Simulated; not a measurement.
# Ti2Co: convergence and cost

Aim, for Ti2Co: relax the cell with several choices of k mesh.

Method: DFT PBEsol, scalar-relativistic, plane waves, PAW.

1 further run of the same task is left out (set aside as unsound or not needed). Runs told in other sessions of the task aren't counted.

## Step 1: The structure to begin with

The structure is cubic, space group Fd-3m (No. 227). The conventional cell has a = 6.730 Å, b = 6.730 Å, c = 6.730 Å, α = 90.00°, β = 90.00°, γ = 90.00°. Around Ti (site symmetry -3m) lie 6 Ti at 2.38 Å and 6 Co at 2.79 Å. Around Co (site symmetry -43m) lie 12 Ti at 2.79 Å and 4 Co at 2.91 Å.

As a file:

```
Ti Co
1.0
     0.00000    3.36500    3.36500
     3.36500    0.00000    3.36500
     3.36500    3.36500    0.00000
Ti Co
4 2
Direct
  0.12500 0.12500 0.12500
  0.62500 0.12500 0.12500
  0.12500 0.12500 0.62500
  0.12500 0.62500 0.12500
  0.50000 0.50000 0.50000
  0.75000 0.75000 0.75000
```

The structure comes from the Crystallography Open Database; it is used as listed.

## Step 2: The base input

input.yaml

```yaml
crystal:
  lattice:
    - [0.0, 3.365, 3.365]
    - [3.365, 0.0, 3.365]
    - [3.365, 3.365, 0.0]
  atoms:
    - { symbol: Ti, position: [0.125, 0.125, 0.125] }
    - { symbol: Ti, position: [0.625, 0.125, 0.125] }
    - { symbol: Ti, position: [0.125, 0.125, 0.625] }
    - { symbol: Ti, position: [0.125, 0.625, 0.125] }
    - { symbol: Co, position: [0.5, 0.5, 0.5], spin: 0.65 }
    - { symbol: Co, position: [0.75, 0.75, 0.75], spin: 0.65 }
basis:
  ecutwfc: 420
kpoints:
  mp_grid: { grid: [10, 10, 10] }
hamiltonian:
  xc: pbesol
scf:
  occupations: { method: gaussian, width: 0.1 }
output:
  forces: true
  stress: true
  eigenvalues: true
  populations: true
  write_density: true
  write_potential: true
  elf: true
  volumetric_format: npy
magnetization:
  spin_polarized: true
```

Its results, from an earlier run: -3346.4308 eV/atom at zero smearing, pressure 15.99 GPa, largest force 0.000 eV/Å, no gap on the mesh, site moments Co +0.54 (×2) μB, in 15 SCF cycles and 56 s.

## Step 3: Relaxation, k mesh: 1×1×1

input.yaml

```yaml
crystal:
  lattice:
    - [0.0, 3.365, 3.365]
    - [3.365, 0.0, 3.365]
    - [3.365, 3.365, 0.0]
  atoms:
    - { symbol: Ti, position: [0.125, 0.125, 0.125] }
    - { symbol: Ti, position: [0.625, 0.125, 0.125] }
    - { symbol: Ti, position: [0.125, 0.125, 0.625] }
    - { symbol: Ti, position: [0.125, 0.625, 0.125] }
    - { symbol: Co, position: [0.5, 0.5, 0.5], spin: 0.59 }
    - { symbol: Co, position: [0.75, 0.75, 0.75], spin: 0.59 }
basis:
  ecutwfc: 420
kpoints:
  mp_grid: { grid: [1, 1, 1] }
hamiltonian:
  xc: pbesol
scf:
  occupations: { method: gaussian, width: 0.1 }
output:
  forces: true
  stress: true
  eigenvalues: true
  populations: true
magnetization:
  spin_polarized: true
relax:
  adjacent_minimum: "off"
  f_tol: 0.01
  max_steps: 60
  cell: { stress_tol: 0.05 }
```

Run with:

```console
> dft run input.yaml --threads 1 --pin off --max-ram 2560MiB --backend cpu --events-out ev --progress --plain --runs-dir out
```

## Step 4: Relaxing with k mesh 2×2×2

input.yaml: that of step 3 with these lines changed.

```diff
@@ -15,3 +15,3 @@
 kpoints:
-  mp_grid: { grid: [1, 1, 1] }
+  mp_grid: { grid: [2, 2, 2] }
 hamiltonian:
```

## Step 5: Relaxation, k mesh: 4×4×4

input.yaml: that of step 4 with these lines changed.

```diff
@@ -15,3 +15,3 @@
 kpoints:
-  mp_grid: { grid: [2, 2, 2] }
+  mp_grid: { grid: [4, 4, 4] }
 hamiltonian:
```

## Step 6: Relaxation, k mesh: 6×6×6

input.yaml: that of step 5 with these lines changed.

```diff
@@ -15,3 +15,3 @@
 kpoints:
-  mp_grid: { grid: [4, 4, 4] }
+  mp_grid: { grid: [6, 6, 6] }
 hamiltonian:
```

(Steps that only read results are left out.)

**Question.** What does this series show? Wanted: relaxed volume by k mesh.

**Answer**, as computed:

| quantity | value |
| --- | --- |
| relaxed volume by k mesh (Å³/atom) | 1×1×1: 11.35; 2×2×2: 13.95; 4×4×4: 14.10; 6×6×6: 14.17; 10×10×10: 14.16 |

The relaxed volumes span 24.8 %. From 4×4×4 on the volume holds to 0.5 %, at 0.22 of the time of the best run. The listed cell is far from this method's equilibrium (16.0 GPa, forces up to 0.00 eV/Å), so its values are not those of the relaxed crystal. Against the measured lattice constant a of Ti2Co, 11.2865 Å (“Group-9 Transition Metal Suboxides Adopting the Filled-Ti2Ni Structure: A Class of Superconductors Exhibiting Exceptionally High Upper Critical Fields”, 2021, arxiv:2111.12452), the calculated 6.483 Å is off by -42.6 %. So large a difference can come from the functional, but also from another choice of axes, another phase or a misread value. That is the cell relaxed with PBEsol. The calculation is for a static lattice.

**Sources of the measured values.**

“Group-9 Transition Metal Suboxides Adopting the Filled-Ti2Ni Structure: A Class of Superconductors Exhibiting Exceptionally High Upper Critical Fields”, 2021, arxiv:2111.12452 reports, for a bulk crystal of Ti2Co: lattice constant a 11.2865 ± 0.0005 Å.

Wall-clock times with 6 atoms in the input, where recorded: PBEsol cell relaxation (4 runs), 14 s to 1.9 min each; PBEsol single point, 57 s. They ran on one thread of Arm Neoverse V1. Each time covers all that its run computed. The hosts were shared, and the program was a development build.
